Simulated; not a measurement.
The calculation used DFT PBE, scalar-relativistic, plane waves, PAW.

Settings: cutoff 420 eV, Γ-centred mesh 14×14×14 on the computed 4-atom cell, Gaussian smearing of 0.10 eV; no spin polarisation.

Structure with the computed forces (eV/Å) in the last three columns:

```xyz
4
Lattice="2.8587 0.0000 0.0000 0.0000 1.5292 4.2421 0.0000 -1.5292 4.2421" Properties=species:S:1:pos:R:3:forces:R:3 pbc="T T T" pressure_GPa=40.33
Ti    0.0000    0.0000    1.4120    0.0000    0.0000   -4.4850
B     1.4294    0.0000    4.7466    0.0000    0.0000   -0.4280
B     0.0000    0.0000    3.6481    0.0000    0.0000    2.3750
Mo    1.4294    0.0000    7.1616    0.0000    0.0000    2.5390
```

Stress tensor (GPa, compression positive):

```
63.66  0.00  0.00
 0.00 38.93  0.00
 0.00  0.00 18.39
```

Run time: the PBE single point behind this (4 atoms in its input) needed 25 s of wall time on one thread (processor not recorded). The program was a development build.
